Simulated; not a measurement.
The cell is COD entry 1532053, as deposited and not checked against the literature; nothing was relaxed.

An input for TiH2 and the output that it gave: DFT, PBE, all-electron PAW with datasets made for the crystal, scalar-relativistic.

```yaml
crystal:
  lattice:
    - [0.0, 2.2158, 2.2158]
    - [2.2158, 0.0, 2.2158]
    - [2.2158, 2.2158, 0.0]
  atoms:
    - { symbol: Ti, position: [0.0, 0.0, 0.0] }
    - { symbol: H, position: [0.25, 0.25, 0.25] }
    - { symbol: H, position: [0.75, 0.75, 0.75] }
kpoints:
  mp_grid: { grid: [13, 13, 13] }
  band_path:
    path:
      - [0.0, 0.0, 0.0]
      - [0.5, 0.0, 0.5]
      - [0.625, 0.25, 0.625]
      - [0.375, 0.375, 0.75]
      - [0.0, 0.0, 0.0]
      - [0.5, 0.5, 0.5]
      - [0.5, 0.25, 0.75]
      - [0.5, 0.0, 0.5]
    npoints: 8
scf:
  occupations: { method: fermi_dirac, width: 0.03 }
hamiltonian:
  xc: pbe
  pseudopotentials: { kind: all_electron, datasets: crystal }
output:
  forces: true
  stress: true
  eigenvalues: true
  efg: { contact_densities: true }
```

The log:

```
hamiltonian.pseudopotentials.datasets: crystal makes datasets for this crystal and solves the spheres of its atoms anew in each pass: cutoff 340.0 eV, the density's 1360.0 eV; for an error of 0.50 meV an atom under PBE, 1.5 meV for the cell; an energy difference from a run of another recipe may be off by several times the error for the cell, under r2SCAN by more, where some 0.1 meV an atom stays at smaller errors; H in spheres of 0.693 Å, 1 of its electrons in bands; Ti in spheres of 1.222 Å, 12 of its electrons in bands
band count auto-derived: 13 (N_el = 14.0; filled up to band 7; 11 by the electrons, moments and atoms)
Engine: dft
Pseudopotentials: kind: all_electron
Pseudopotential: Ti, paw, valence charge 12, recommended cutoff 340 eV (normal), Koelling and Harmon's equation, gaussian nucleus
Pseudopotential: H, paw, valence charge 1, recommended cutoff 340 eV (normal), Koelling and Harmon's equation, gaussian nucleus
Functional definition: PBE
  parameter kappa = 0.804
  parameter beta = 0.06672455060314922
  exchange = pbe_x(kappa = kappa, mu = beta*pi^2/3)
  correlation = pbe_c(beta = beta)
Crystal: 3 atoms, lattice volume = 21.758 Å³
Basis set: ecut = 340 eV, 331 PW (Γ), exchange–correlation on 40×40×40 points (8 copies of the dense FFT grid, shifted against one another)
Bands: 13, of which v1, the nominal top of the filled ones, is band 7 counted from 1 (6 counted from 0)
Symmetry: 48 space group operations
Space group: Fm-3m (ITA 225), of the structure as read, at distance tolerance 2.8e-5 Å
k-points: 84 of 2197
Non-local potential: Ti, projectors of the file, l = 0: 2, l = 1: 2, l = 2: 2
Non-local potential: H, projectors of the file, l = 0: 1, l = 1: 1
PAW form: soft (Blöchl's): semilocal exchange-correlation on the pseudo side does not see the compensation charge
PAW one-centre angular grid: Ti, 590 points (default); XC on its mesh's 1913 points in the sphere
PAW one-centre angular grid: H, 110 points (default); XC on its mesh's 2037 points in the sphere
Initial density: superposition of atomic densities (neutral atoms: chi_scale 0, normalization atom)
Initial wavefunctions: pseudopotential atomic-orbital guess
Functional: x = pbe(κ = 0.804, μ = 0.2195149727645171), c = pbe(β = 0.06672455060314922)
iter 1 solved again at ethr=1.70e-2 eV; its pass at ethr=1.00e-1 eV (dr2=2.38e0 eV) is discarded
SCF iter   1: F=—  HF=-23267.323411 eV  |F-HF|=—  |Δ(HF+E_count)|=         —  Δρ=1.09e-1  dr2=2.40e0  ethr=1.70e-2  ⟨swp⟩=2.0  Hψ=5756  notcnv=0
preconditioner: auto → none  [metal: Δε(μ)=0.016 eV  Ē_g=9.938 eV  σ=0.030 eV  W_gap=0.13  n_scr=8 (ndim 8)  ℏωp=19.5 eV  f_vac=0.000  D(μ)=1.75/eV (n_scr^D=14)  sad-step TF]
SCF iter   2: F=—  HF=-23266.685870 eV  |F-HF|=—  |Δ(HF+E_count)|=   6.38e-1  Δρ=4.68e-2  dr2=4.33e-1  ethr=1.70e-2  ⟨swp⟩=2.9  Hψ=2312  notcnv=0
iter 3 solved again at ethr=2.52e-5 eV; its pass at ethr=3.09e-3 eV (dr2=3.52e-3 eV) is discarded
SCF iter   3: F=—  HF=-23266.545593 eV  |F-HF|=—  |Δ(HF+E_count)|=   1.40e-1  Δρ=4.97e-3  dr2=3.47e-3  ethr=2.52e-5  ⟨swp⟩=3.0  Hψ=5241  notcnv=0  defer=7
SCF iter   4: F=—  HF=-23266.558679 eV  |F-HF|=—  |Δ(HF+E_count)|=   1.31e-2  Δρ=5.59e-3  dr2=5.67e-3  ethr=2.48e-5  ⟨swp⟩=3.4  Hψ=3052  notcnv=0
SCF iter   5: F=—  HF=-23266.560155 eV  |F-HF|=—  |Δ(HF+E_count)|=   1.48e-3  Δρ=2.07e-3  dr2=9.35e-4  ethr=2.48e-5  ⟨swp⟩=3.0  Hψ=2674  notcnv=0  defer=1
SCF iter   6: F=—  HF=-23266.559870 eV  |F-HF|=—  |Δ(HF+E_count)|=   2.84e-4  Δρ=3.94e-4  dr2=3.29e-5  ethr=6.68e-6  ⟨swp⟩=3.0  Hψ=2839  notcnv=0
SCF iter   7: F=-23266.559890 eV  HF=-23266.559890 eV  |F-HF|=2.03e-8  |Δ(HF+E_count)|=   1.95e-5  Δρ=2.48e-5  dr2=6.27e-8  ethr=2.35e-7  ⟨swp⟩=2.7  Hψ=1809  notcnv=0
115 of the run's printed levels, from -44.96 eV on, may lie off, as they stand: their residual norms reach 0.0021 eV (residual_norms_ev in the JSON report holds each one's)
SCF 1 converged in 7 iterations: F = -23266.559883 eV  dr2 = 6.27e-8
  Residual-converged pass: ⟨swp⟩=4.3  Hψ=2878  notcnv=0  max |occ|·‖R‖ = 6.4e-6 eV (tolerance 6.5e-6 eV)  dr2=4.93e-8  dr2_onsite=7.08e-8  max |Δocc| = 8.1e-9
  greatest PAW one-centre occupation: 0.996 electrons in one spin orbital (limit 2), on the Ti atom at site 0 (counted from 0), in its partial waves of l = 0
NSCF: frozen V_eff on 57 k-points
SCF converged after 7 iterations
Free energy (F): -23266.559883 eV
Harris-Foulkes:  -23266.559884 eV  (|F-HF|=2.03e-8)
Internal energy: -23266.553629 eV  (E = F + TS)
E sigma→0 (E₀):  -23266.556756 eV
Entropy (-TS):   -0.006254 eV (-2.085 meV/atom)
Past the cutoff: the bands carry plane waves up to 1.75 times it, of which those up to 1.5 times it add -0.000149 eV an atom, each by itself; the spheres take 0.000106 eV an atom off the energy for waves past 1.75 times it
By the cutoff:   a pressure is off by up to 0.007 GPa (1.2 times the spheres' own share and the shells' term, over an atom's volume, and 0.004 GPa: a bound that held against runs at twice the plane waves)
Past the cutoffs: a stress includes 0.0011 GPa for waves and charges beyond them, in addition to the slope of what the spheres take
In the spheres:  the bands' charges fall short by 1.5e-6 e at most (sound up to 1e-3)
Fermi energy:    12.241893 eV
--- Per-component energies (eV) ---
  The terms above E_closure are by the made datasets' own strengths, without shells solved beside the bands.
--- Forces (eV/Å), atoms counted from 1 ---
  atom   1  Ti    -0.00000000    -0.00000000     0.00000000
  atom   2  H     -0.00000000    -0.00000000     0.00000000
  atom   3  H      0.00000000     0.00000000    -0.00000000
  max |Σ_I F_I| component: 2.31e-18 eV/Å
--- Stress (GPa, compression-positive) ---
       -0.888407      -0.000000      -0.000000
       -0.000000      -0.888407      -0.000000
       -0.000000      -0.000000      -0.888407
  P = ⅓ Tr σ = -0.8884 GPa (-8.884 kbar)
--- PAW observables at the nuclei: V_zz in 10²¹ V/m², potentials from the cell's mean, atoms counted from 1 ---
  atom   1  Ti V_zz =    +0.000000   η = 0.0000   by run symmetry: forbidden
            electrostatic potential = -2529.030756 V   contact ρ = 56828.526131 e/Å³
  atom   2  H  V_zz =    +0.000000   η = 0.0000   by run symmetry: forbidden
            electrostatic potential = -45.677257 V   contact ρ = 3.014055 e/Å³
  atom   3  H  V_zz =    +0.000000   η = 0.0000   by run symmetry: forbidden
            electrostatic potential = -45.677257 V   contact ρ = 3.014055 e/Å³
--- Band table (eV; the first three rows and the last of 84) ---
  k-point 0: bands = ["-44.9927", "-21.0764", "-21.0764", "-21.0764", "1.7336", "11.9845", "11.9845", "11.9845", "12.7180", "13.7342", "13.7342"]
  k-point 1: bands = ["-44.9895", "-21.0994", "-21.0792", "-21.0792", "1.8792", "10.9175", "12.0439", "12.0439", "13.6975", "13.6975", "13.8839"]
  k-point 2: bands = ["-44.9807", "-21.1627", "-21.0870", "-21.0870", "2.2987", "9.7180", "12.1846", "12.1846", "13.6353", "13.6353", "15.3298"]
  k-point 83: bands = ["-44.9188", "-21.3496", "-21.3144", "-21.2048", "6.5842", "6.5931", "10.2185", "13.2420", "14.5634", "15.8812", "16.4748"]
```

Timing: the run behind this (3 atoms in its input) took 8.7 s (wall time) on one thread (processor not recorded). The program was a development build.
